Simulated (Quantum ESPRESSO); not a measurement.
# TiRh (Pm-3m) in Quantum ESPRESSO: phonons and electron-phonon coupling with PBE, part 2 of 2

Quantum ESPRESSO 7.5.

## 2. Phonons and electron-phonon coupling, PBE

File pw.in:

```
&CONTROL
  calculation = 'scf'
  prefix = 'pwscf'
  outdir = './tmp'
  pseudo_dir = './pseudo'
  tprnfor = .true.
  tstress = .true.
  disk_io = 'low'
/
&SYSTEM
  ibrav = 0
  nat = 2
  ntyp = 2
  ecutwfc = 45
  ecutrho = 360
  nbnd = 21
  occupations = 'smearing'
  smearing = 'mp'
  degauss = 0.01999163
/
&ELECTRONS
  conv_thr = 4d-10
  electron_maxstep = 120
  mixing_beta = 0.5
/
ATOMIC_SPECIES
Rh   102.9055 rh_pbe_v1.4.uspp.F.UPF
Ti    47.8670 ti_pbe_v1.4.uspp.F.UPF
CELL_PARAMETERS angstrom
   3.1152020000    0.0000000000    0.0000000000
   0.0000000000    3.1152020000    0.0000000000
   0.0000000000    0.0000000000    3.1152020000
ATOMIC_POSITIONS crystal
Rh     0.0000000000    0.0000000000    0.0000000000
Ti     0.5000000000    0.5000000000    0.5000000000
K_POINTS automatic
6 6 6 0 0 0
```

File relax.in:

```
&CONTROL
  calculation = 'vc-relax'
  prefix = 'pwscf'
  outdir = './tmp'
  pseudo_dir = './pseudo'
  tprnfor = .true.
  tstress = .true.
  disk_io = 'low'
  nstep = 40
  forc_conv_thr = 0.0001
  etot_conv_thr = 1d-06
/
&SYSTEM
  ibrav = 0
  nat = 2
  ntyp = 2
  ecutwfc = 45
  ecutrho = 360
  nbnd = 21
  occupations = 'smearing'
  smearing = 'mp'
  degauss = 0.01999163
/
&ELECTRONS
  conv_thr = 4d-10
  electron_maxstep = 120
  mixing_beta = 0.5
/
&IONS
  ion_dynamics = 'bfgs'
/
&CELL
  cell_dynamics = 'bfgs'
  press = 0
  press_conv_thr = 0.2
/
ATOMIC_SPECIES
Rh   102.9055 rh_pbe_v1.4.uspp.F.UPF
Ti    47.8670 ti_pbe_v1.4.uspp.F.UPF
CELL_PARAMETERS angstrom
   3.1152020000    0.0000000000    0.0000000000
   0.0000000000    3.1152020000    0.0000000000
   0.0000000000    0.0000000000    3.1152020000
ATOMIC_POSITIONS crystal
Rh     0.0000000000    0.0000000000    0.0000000000
Ti     0.5000000000    0.5000000000    0.5000000000
K_POINTS automatic
6 6 6 0 0 0
```

File scf2.in:

```
&CONTROL
  calculation = 'scf'
  prefix = 'pwscf'
  outdir = './tmp'
  pseudo_dir = './pseudo'
  tprnfor = .true.
  tstress = .true.
  disk_io = 'low'
/
&SYSTEM
  ibrav = 0
  nat = 2
  ntyp = 2
  ecutwfc = 45
  ecutrho = 360
  nbnd = 21
  occupations = 'smearing'
  smearing = 'mp'
  degauss = 0.01999163
/
&ELECTRONS
  conv_thr = 1d-13
  electron_maxstep = 120
  mixing_beta = 0.5
  startingpot = 'file'
  startingwfc = 'file'
/
ATOMIC_SPECIES
Rh   102.9055 rh_pbe_v1.4.uspp.F.UPF
Ti    47.8670 ti_pbe_v1.4.uspp.F.UPF
CELL_PARAMETERS angstrom
   3.1109798520    0.0000000000    0.0000000000
   0.0000000000    3.1109798520    0.0000000000
   0.0000000000    0.0000000000    3.1109798520
ATOMIC_POSITIONS crystal
Rh     0.0000000000    0.0000000000    0.0000000000
Ti     0.5000000000    0.5000000000    0.5000000000
K_POINTS automatic
6 6 6 0 0 0
```

File dense.in:

```
&CONTROL
  calculation = 'scf'
  prefix = 'pwscf'
  outdir = './tmp'
  pseudo_dir = './pseudo'
  tprnfor = .true.
  tstress = .true.
  disk_io = 'low'
/
&SYSTEM
  ibrav = 0
  nat = 2
  ntyp = 2
  ecutwfc = 45
  ecutrho = 360
  nbnd = 21
  occupations = 'smearing'
  smearing = 'mp'
  degauss = 0.01999163
  la2F = .true.
/
&ELECTRONS
  conv_thr = 1d-12
  electron_maxstep = 120
  mixing_beta = 0.5
  startingpot = 'file'
/
ATOMIC_SPECIES
Rh   102.9055 rh_pbe_v1.4.uspp.F.UPF
Ti    47.8670 ti_pbe_v1.4.uspp.F.UPF
CELL_PARAMETERS angstrom
   3.1109798520    0.0000000000    0.0000000000
   0.0000000000    3.1109798520    0.0000000000
   0.0000000000    0.0000000000    3.1109798520
ATOMIC_POSITIONS crystal
Rh     0.0000000000    0.0000000000    0.0000000000
Ti     0.5000000000    0.5000000000    0.5000000000
K_POINTS automatic
18 18 18 0 0 0
```

File scf3.in:

```
&CONTROL
  calculation = 'scf'
  prefix = 'pwscf'
  outdir = './tmp'
  pseudo_dir = './pseudo'
  tprnfor = .true.
  tstress = .true.
  disk_io = 'low'
/
&SYSTEM
  ibrav = 0
  nat = 2
  ntyp = 2
  ecutwfc = 45
  ecutrho = 360
  nbnd = 21
  occupations = 'smearing'
  smearing = 'mp'
  degauss = 0.01999163
/
&ELECTRONS
  conv_thr = 1d-12
  electron_maxstep = 120
  mixing_beta = 0.5
  startingpot = 'file'
/
ATOMIC_SPECIES
Rh   102.9055 rh_pbe_v1.4.uspp.F.UPF
Ti    47.8670 ti_pbe_v1.4.uspp.F.UPF
CELL_PARAMETERS angstrom
   3.1109798520    0.0000000000    0.0000000000
   0.0000000000    3.1109798520    0.0000000000
   0.0000000000    0.0000000000    3.1109798520
ATOMIC_POSITIONS crystal
Rh     0.0000000000    0.0000000000    0.0000000000
Ti     0.5000000000    0.5000000000    0.5000000000
K_POINTS automatic
6 6 6 0 0 0
```

File ph.in:

```
phonon_bands of TiRh
&INPUTPH
  prefix = 'pwscf'
  outdir = './tmp'
  tr2_ph = 1d-18
  fildyn = 'dyn'
  niter_ph = 90
  alpha_mix(1) = 0.4
  ldisp = .true.
  nq1 = 3
  nq2 = 3
  nq3 = 3
  electron_phonon = 'interpolated'
  el_ph_sigma = 0.005
  el_ph_nsigma = 10
  fildvscf = 'dvscf'
/
```

File q2r.in:

```
&INPUT
  fildyn = 'dyn'
  zasr = 'crystal'
  flfrc = 'fc'
  la2F = .true.
/
```

File matdyn.in:

```
&INPUT
  asr = 'crystal'
  flfrc = 'fc'
  flfrq = 'freq'
  q_in_cryst_coord = .true.
  flvec = ' '
/
80
 0.0000000000  0.0000000000  0.0000000000
 0.0000000000  0.0500000000  0.0000000000
 0.0000000000  0.1000000000  0.0000000000
 0.0000000000  0.1500000000  0.0000000000
 0.0000000000  0.2000000000  0.0000000000
 0.0000000000  0.2500000000  0.0000000000
 0.0000000000  0.3000000000  0.0000000000
 0.0000000000  0.3500000000  0.0000000000
 0.0000000000  0.4000000000  0.0000000000
 0.0000000000  0.4500000000  0.0000000000
 0.0000000000  0.5000000000  0.0000000000
 0.0500000000  0.5000000000  0.0000000000
 0.1000000000  0.5000000000  0.0000000000
 0.1500000000  0.5000000000  0.0000000000
 0.2000000000  0.5000000000  0.0000000000
 0.2500000000  0.5000000000  0.0000000000
 0.3000000000  0.5000000000  0.0000000000
 0.3500000000  0.5000000000  0.0000000000
 0.4000000000  0.5000000000  0.0000000000
 0.4500000000  0.5000000000  0.0000000000
 0.5000000000  0.5000000000  0.0000000000
 0.4642857143  0.4642857143  0.0000000000
 0.4285714286  0.4285714286  0.0000000000
 0.3928571429  0.3928571429  0.0000000000
 0.3571428571  0.3571428571  0.0000000000
 0.3214285714  0.3214285714  0.0000000000
 0.2857142857  0.2857142857  0.0000000000
 0.2500000000  0.2500000000  0.0000000000
 0.2142857143  0.2142857143  0.0000000000
 0.1785714286  0.1785714286  0.0000000000
 0.1428571429  0.1428571429  0.0000000000
 0.1071428571  0.1071428571  0.0000000000
 0.0714285714  0.0714285714  0.0000000000
 0.0357142857  0.0357142857  0.0000000000
 0.0000000000  0.0000000000  0.0000000000
 0.0277777778  0.0277777778  0.0277777778
 0.0555555556  0.0555555556  0.0555555556
 0.0833333333  0.0833333333  0.0833333333
 0.1111111111  0.1111111111  0.1111111111
 0.1388888889  0.1388888889  0.1388888889
 0.1666666667  0.1666666667  0.1666666667
 0.1944444444  0.1944444444  0.1944444444
 0.2222222222  0.2222222222  0.2222222222
 0.2500000000  0.2500000000  0.2500000000
 0.2777777778  0.2777777778  0.2777777778
 0.3055555556  0.3055555556  0.3055555556
 0.3333333333  0.3333333333  0.3333333333
 0.3611111111  0.3611111111  0.3611111111
 0.3888888889  0.3888888889  0.3888888889
 0.4166666667  0.4166666667  0.4166666667
 0.4444444444  0.4444444444  0.4444444444
 0.4722222222  0.4722222222  0.4722222222
 0.5000000000  0.5000000000  0.5000000000
 0.4666666667  0.5000000000  0.4666666667
 0.4333333333  0.5000000000  0.4333333333
 0.4000000000  0.5000000000  0.4000000000
 0.3666666667  0.5000000000  0.3666666667
 0.3333333333  0.5000000000  0.3333333333
 0.3000000000  0.5000000000  0.3000000000
 0.2666666667  0.5000000000  0.2666666667
 0.2333333333  0.5000000000  0.2333333333
 0.2000000000  0.5000000000  0.2000000000
 0.1666666667  0.5000000000  0.1666666667
 0.1333333333  0.5000000000  0.1333333333
 0.1000000000  0.5000000000  0.1000000000
 0.0666666667  0.5000000000  0.0666666667
 0.0333333333  0.5000000000  0.0333333333
 0.0000000000  0.5000000000  0.0000000000
 0.5000000000  0.5000000000  0.0000000000
 0.5000000000  0.5000000000  0.0454545455
 0.5000000000  0.5000000000  0.0909090909
 0.5000000000  0.5000000000  0.1363636364
 0.5000000000  0.5000000000  0.1818181818
 0.5000000000  0.5000000000  0.2272727273
 0.5000000000  0.5000000000  0.2727272727
 0.5000000000  0.5000000000  0.3181818182
 0.5000000000  0.5000000000  0.3636363636
 0.5000000000  0.5000000000  0.4090909091
 0.5000000000  0.5000000000  0.4545454545
 0.5000000000  0.5000000000  0.5000000000
```

File matdyn_dos.in:

```
&INPUT
  asr = 'crystal'
  flfrc = 'fc'
  dos = .true.
  fldos = 'phdos'
  nk1 = 9
  nk2 = 9
  nk3 = 9
  deltaE = 1
  flvec = ' '
  flfrq = ' '
/
```

File matdyn_a2f.in:

```
&INPUT
  asr = 'crystal'
  flfrc = 'fc'
  la2F = .true.
  dos = .true.
  fldos = 'dos2'
  nk1 = 8
  nk2 = 8
  nk3 = 8
  ndos = 60
  el_ph_nsigma = 10
  flfrq = 'dosfreq2'
  flvec = ' '
/
```

File matdyn_mesh.in:

```
&INPUT
  asr = 'crystal'
  flfrc = 'fc'
  flfrq = 'mesh'
  q_in_cryst_coord = .true.
  flvec = ' '
/
512
 0.06250000  0.06250000  0.06250000
 0.06250000  0.06250000  0.18750000
 0.06250000  0.06250000  0.31250000
[... 509 further points of the even 8 x 8 x 8 mesh, shifted by half a step ...]
```

Potentials or basis: GBRV 1.5 PBE.

Command:

```
$ OMP_NUM_THREADS=1 pw.x -in pw.in > pw.out
$ OMP_NUM_THREADS=1 pw.x -in relax.in > relax.out
$ OMP_NUM_THREADS=1 pw.x -in scf2.in > scf2.out
$ OMP_NUM_THREADS=1 pw.x -in dense.in > dense.out
$ OMP_NUM_THREADS=1 pw.x -in scf3.in > scf3.out
$ OMP_NUM_THREADS=1 ph.x -in ph.in > ph.out
$ OMP_NUM_THREADS=1 q2r.x -in q2r.in > q2r.out
$ OMP_NUM_THREADS=1 matdyn.x -in matdyn.in > matdyn.out
$ OMP_NUM_THREADS=1 matdyn.x -in matdyn_dos.in > matdyn_dos.out
$ OMP_NUM_THREADS=1 matdyn.x -in matdyn_a2f.in > matdyn_a2f.out
$ OMP_NUM_THREADS=1 matdyn.x -in matdyn_mesh.in > matdyn_mesh.out
```

pw.out:

```text
This program is part of the open-source Quantum ESPRESSO suite
     for quantum simulation of materials; please cite
[... 9 lines left out ...]
     --------------------
     sticks:   dense  smooth     PW     G-vecs:    dense   smooth      PW
     Sum         989     497    161                23583     8385    1551

     Using Slab Decomposition

     bravais-lattice index     =            0
     lattice parameter (alat)  =       5.8869  a.u.
     unit-cell volume          =     204.0118 (a.u.)^3
     number of atoms/cell      =            2
     number of atomic types    =            2
     number of electrons       =        27.00
     number of Kohn-Sham states=           21
     kinetic-energy cutoff     =      45.0000  Ry
     charge density cutoff     =     360.0000  Ry
     scf convergence threshold =      4.0E-10
     mixing beta               =       0.5000
     number of iterations used =            8  plain     mixing
     Exchange-correlation=  SLA  PW   PBX  PBC
                           (   1   4   3   4   0   0   0)

     celldm(1)=   5.886879  celldm(2)=   0.000000  celldm(3)=   0.000000
     celldm(4)=   0.000000  celldm(5)=   0.000000  celldm(6)=   0.000000

     crystal axes: (cart. coord. in units of alat)
               a(1) = (   1.000000   0.000000   0.000000 )
               a(2) = (   0.000000   1.000000   0.000000 )
               a(3) = (   0.000000   0.000000   1.000000 )

     reciprocal axes: (cart. coord. in units 2 pi/alat)
               b(1) = (  1.000000  0.000000  0.000000 )
               b(2) = (  0.000000  1.000000  0.000000 )
               b(3) = (  0.000000  0.000000  1.000000 )

     PseudoPot. # 1 for Rh read from file:
     rh_pbe_v1.4.uspp.F.UPF
     Pseudo is Ultrasoft + core correction, Zval = 15.0
     Generated by new atomic code, or converted to UPF format
     Using radial grid of  969 points,  7 beta functions with:
                l(1) =   0
                l(2) =   0
                l(3) =   1
                l(4) =   1
                l(5) =   2
                l(6) =   2
                l(7) =   2
     Q(r) pseudized with  8 coefficients,  rinner =    1.200   1.200   1.200
                                                       1.200   1.200

     PseudoPot. # 2 for Ti read from file:
     ti_pbe_v1.4.uspp.F.UPF
     Pseudo is Ultrasoft + core correction, Zval = 12.0
     Generated by new atomic code, or converted to UPF format
     Using radial grid of  851 points,  6 beta functions with:
                l(1) =   0
                l(2) =   0
                l(3) =   1
                l(4) =   1
                l(5) =   2
                l(6) =   2
     Q(r) pseudized with  6 coefficients,  rinner =    1.000   1.000   1.000
                                                       1.000   1.000

     atomic species   valence    mass     pseudopotential
     Rh               15.00   102.90550     Rh( 1.00)
     Ti               12.00    47.86700     Ti( 1.00)

     48 Sym. Ops., with inversion, found

   Cartesian axes

     site n.     atom                  positions (alat units)
         1        Rh     tau(   1) = (   0.0000000   0.0000000   0.0000000  )
         2        Ti     tau(   2) = (   0.5000000   0.5000000   0.5000000  )

     number of k points=    20  Methfessel-Paxton smearing, width (Ry)=  0.0200
                       cart. coord. in units 2pi/alat
        k(    1) = (   0.0000000   0.0000000   0.0000000), wk =   0.0092593
        k(    2) = (   0.0000000   0.0000000   0.1666667), wk =   0.0555556
        k(    3) = (   0.0000000   0.0000000   0.3333333), wk =   0.0555556
        k(    4) = (   0.0000000   0.0000000  -0.5000000), wk =   0.0277778
        k(    5) = (   0.0000000   0.1666667   0.1666667), wk =   0.1111111
        k(    6) = (   0.0000000   0.1666667   0.3333333), wk =   0.2222222
[... 12 lines left out ...]
        k(   19) = (   0.3333333  -0.5000000  -0.5000000), wk =   0.0555556
        k(   20) = (  -0.5000000  -0.5000000  -0.5000000), wk =   0.0092593

     Dense  grid:    23583 G-vectors     FFT dimensions: (  36,  36,  36)

     Smooth grid:     8385 G-vectors     FFT dimensions: (  25,  25,  25)

     Check: negative core charge=   -0.000008

     Initial potential from superposition of free atoms

     starting charge      25.4999, renormalised to      27.0000

     negative rho (up, down):  5.938E-02 0.000E+00
     Starting wfcs are   22 randomized atomic wfcs

     Self-consistent Calculation

     iteration #  1     ecut=    45.00 Ry     beta= 0.50
     Davidson diagonalization with overlap
     ethr =  1.00E-02,  avg # of iterations =  2.5

     negative rho (up, down):  6.512E-02 0.000E+00

     total energy              =    -286.13463688 Ry
     estimated scf accuracy    <       7.88557778 Ry

     iteration #  2     ecut=    45.00 Ry     beta= 0.50
     Davidson diagonalization with overlap
     ethr =  1.00E-02,  avg # of iterations =  2.7
[... 141 lines left out ...]
     iteration # 18     ecut=    45.00 Ry     beta= 0.50
     Davidson diagonalization with overlap
     ethr =  2.28E-10,  avg # of iterations =  1.5

     negative rho (up, down):  5.891E-02 0.000E+00

     End of self-consistent calculation

          k = 0.0000 0.0000 0.0000 (  1021 PWs)   bands (ev):

   -39.7611 -28.8827 -28.8827 -28.8827 -15.8976 -15.8976 -15.8976  10.4129
    12.7615  12.7615  15.5560  15.5560  15.5560  18.6306  18.6306  20.2640
    20.2640  20.2640  26.4472  26.4472  26.4472

          k = 0.0000 0.0000 0.1667 (  1029 PWs)   bands (ev):

   -39.7573 -28.9018 -28.8803 -28.8803 -15.9490 -15.8963 -15.8963  10.9398
    12.9936  13.0994  15.4751  15.4751  15.6927  18.2407  18.7638  19.5767
    19.5767  20.0545  24.5801  27.7746  27.7746
[... 97 lines left out ...]
          k = 0.3333-0.5000-0.5000 (  1032 PWs)   bands (ev):

   -39.7127 -28.9522 -28.9522 -28.9283 -16.0587 -16.0587 -16.0131  13.5644
    13.9795  13.9795  14.8464  16.4700  16.4700  17.1014  17.6337  19.8329
    20.2031  24.4563  24.4563  25.7186  26.8632

          k =-0.5000-0.5000-0.5000 (  1064 PWs)   bands (ev):

   -39.7082 -28.9490 -28.9490 -28.9490 -16.0594 -16.0594 -16.0594  13.8902
    13.8902  13.8902  16.0757  16.0757  16.0757  17.1171  17.1171  20.2198
    20.2198  25.9709  27.0125  27.1926  27.1926

     the Fermi energy is    17.8211 ev

!    total energy              =    -290.55949023 Ry
     estimated scf accuracy    <          2.0E-10 Ry
     smearing contrib. (-TS)   =       0.00015658 Ry
     internal energy E=F+TS    =    -290.55964681 Ry

     The total energy is F=E-TS. E is the sum of the following terms:
     one-electron contribution =     -65.69958293 Ry
     hartree contribution      =      50.03350247 Ry
     xc contribution           =     -48.00597291 Ry
     ewald contribution        =    -226.88759345 Ry

     convergence has been achieved in  18 iterations

     negative rho (up, down):  5.891E-02 0.000E+00

     Forces acting on atoms (cartesian axes, Ry/au):

     atom    1 type  1   force =     0.00000000    0.00000000    0.00000000
     atom    2 type  2   force =     0.00000000    0.00000000    0.00000000

     Total force =     0.000000     Total SCF correction =     0.000000

     Computing stress (Cartesian axis) and pressure

     negative rho (up, down):  5.891E-02 0.000E+00
          total   stress  (Ry/bohr**3)                   (kbar)     P=       -7.70
  -0.00005233   0.00000000   0.00000000           -7.70        0.00        0.00
   0.00000000  -0.00005233   0.00000000            0.00       -7.70        0.00
   0.00000000   0.00000000  -0.00005233            0.00        0.00       -7.70

=------------------------------------------------------------------------------=
   JOB DONE.
=------------------------------------------------------------------------------=
```

Hardware: 1 thread of Arm Neoverse V2, shared host.

What came out:

* Free energy: -3953.2635 eV
* Relaxed volume: 15.05 Å³/atom
* Relaxed cell: a = 3.111 Å, b = 3.111 Å, c = 3.111 Å, α = 90.00°, β = 90.00°, γ = 90.00°
* Space group after relaxing (to 0.05 Å): Pm-3m (No. 221)
* Pressure after relaxing: 0.0 GPa
* Band gap on the k mesh: none (metal or under the smearing width)
* Highest phonon frequency: 240 cm⁻¹
* Zero-point energy: 0.025 eV/atom

Step by step:
| step | energy change (eV) | largest force (eV/Å) | pressure (GPa) | volume (Å³) |
| --- | --- | --- | --- | --- |
| 1 | 0.0000 | 0.0000 | -0.77 | 30.23 |
| 2 | -0.0003 | 0.0000 | -0.03 | 30.11 |
| 3 | -0.0003 | 0.0000 | 0.00 | 30.11 |

Final structure:
```
Rh Ti
1.0
     3.11098    0.00000    0.00000
     0.00000    3.11098    0.00000
     0.00000    0.00000    3.11098
Rh Ti
1 1
Cartesian
  0.0000 0.0000 0.0000
  1.5555 1.5555 1.5555
```

Phonon frequencies in cm⁻¹ (negative: imaginary):
| q point | frequencies |
| --- | --- |
| (0.000, 0.000, 0.000) | 0 0 0 177 177 177 |
| (0.000, 0.350, 0.000) | 71 71 116 158 158 219 |
| (0.200, 0.500, 0.000) | 64 70 83 155 196 236 |
| (0.464, 0.464, 0.000) | 34 36 58 155 239 239 |
| (0.214, 0.214, 0.000) | 56 67 101 159 192 194 |
| (0.028, 0.028, 0.028) | 14 14 28 176 177 177 |
| (0.222, 0.222, 0.222) | 73 74 74 188 188 200 |
| (0.417, 0.417, 0.417) | 61 79 79 204 204 208 |
| (0.367, 0.500, 0.367) | 54 72 86 199 205 214 |
| (0.133, 0.500, 0.133) | 50 85 87 166 183 234 |
| (0.500, 0.500, 0.091) | 40 40 59 159 237 237 |
| (0.500, 0.500, 0.409) | 74 74 74 201 207 207 |

Phonon frequencies at the corners of the path (cm⁻¹, interpolated; i marks imaginary ones):
```tsv
point	frequencies
Γ	0 0 0 177 177 177
X	75 75 119 155 155 234
M	33 33 58 155 240 240
R	75 75 75 204 204 204
```

Phonon states per cell in windows of 20 cm⁻¹ (negative: imaginary):
```
from (cm⁻¹)  total    Rh    Ti
          0   0.00  0.00  0.00
         20   0.17  0.16  0.02
         40   0.84  0.74  0.10
         60   1.17  1.06  0.10
         80   0.70  0.65  0.04
        100   0.12  0.11  0.01
        120   0.00  0.00  0.00
        140   0.23  0.00  0.22
        160   0.81  0.07  0.73
        180   0.56  0.06  0.50
        200   0.70  0.07  0.63
        220   0.69  0.07  0.62
```

Harmonic thermodynamics per atom at this volume (zero-point energy 24.5 meV, Debye temperature from the second moment 275 K):
```tsv
T (K)	free energy (meV)	entropy (k_B)	heat capacity Cv (k_B)
50	23.3	0.83	1.28
100	17.0	2.04	2.19
200	-8.6	3.78	2.74
298.15	-45.6	4.90	2.88
500	-145.1	6.41	2.96
800	-330.3	7.81	2.98
```

Electron-phonon coupling by broadening of the double delta (levels on a 18 × 18 × 18 mesh):
| broadening (eV) | λ | N(E_F) (states/eV a spin and cell) | ω_log (K) | Tc, μ* 0.10 (K) | Tc, μ* 0.13 (K) |
| --- | --- | --- | --- | --- | --- |
| 0.07 | 3.13 | 1.629 | 87 | 15.9 | 15.1 |
| 0.14 | 2.83 | 1.499 | 85 | 14.9 | 14.2 |
| 0.20 | 2.74 | 1.457 | 84 | 14.5 | 13.8 |
| 0.27 | 2.70 | 1.416 | 84 | 14.3 | 13.6 |
| 0.34 | 2.64 | 1.370 | 83 | 14.1 | 13.4 |
| 0.41 | 2.57 | 1.323 | 83 | 13.9 | 13.1 |
| 0.48 | 2.49 | 1.278 | 83 | 13.6 | 12.9 |
| 0.54 | 2.41 | 1.237 | 83 | 13.4 | 12.6 |
| 0.61 | 2.32 | 1.199 | 83 | 13.1 | 12.4 |
| 0.68 | 2.24 | 1.164 | 83 | 12.9 | 12.1 |

The same from a weighted sum over the computed q points, without interpolation:
| broadening (eV) | λ | ω_log (K) | Tc, μ* 0.10 (K) | Tc, μ* 0.13 (K) |
| --- | --- | --- | --- | --- |
| 0.07 | 2.86 | 96 | 16.9 | 16.1 |
| 0.14 | 2.60 | 94 | 15.8 | 14.9 |
| 0.20 | 2.52 | 93 | 15.3 | 14.5 |
| 0.27 | 2.48 | 92 | 15.1 | 14.3 |
| 0.34 | 2.43 | 92 | 14.9 | 14.0 |
| 0.41 | 2.36 | 92 | 14.6 | 13.8 |
| 0.48 | 2.28 | 92 | 14.3 | 13.5 |
| 0.54 | 2.20 | 92 | 14.0 | 13.2 |
| 0.61 | 2.12 | 92 | 13.7 | 12.9 |
| 0.68 | 2.05 | 92 | 13.5 | 12.6 |

Eliashberg function at a broadening of 0.27 eV:
```csv
cm⁻¹,α²F
6,0.000
18,0.000
30,0.203
43,1.531
55,1.022
67,1.191
79,0.619
91,0.423
104,0.144
116,0.006
128,0.000
140,0.000
152,0.000
165,0.275
177,0.227
189,0.209
201,0.302
213,0.366
226,0.538
238,0.021
```

Coupling and linewidth of each mode at the computed q points (broadening 0.27 eV):
```tsv
q	cm⁻¹	λ of the modes	linewidths (GHz)
(0.00, 0.00, 0.33)	70 70 115 159 159 216	0.37 0.37 0.21 0.09 0.09 0.23	30 30 45 36 39 180
(0.00, 0.33, 0.33)	47 67 74 155 219 226	1.04 0.55 0.76 0.05 0.05 0.06	39 41 68 21 42 54
(0.33, 0.33, 0.33)	41 81 81 202 202 211	2.37 0.46 0.47 0.09 0.09 0.08	67 49 50 62 62 59
```

Caveat: the k mesh is coarse; the mesh is thin for the phonons of a metal; λ from interpolated matrix elements is rough: modes that symmetry makes equal can differ by tens of percent.
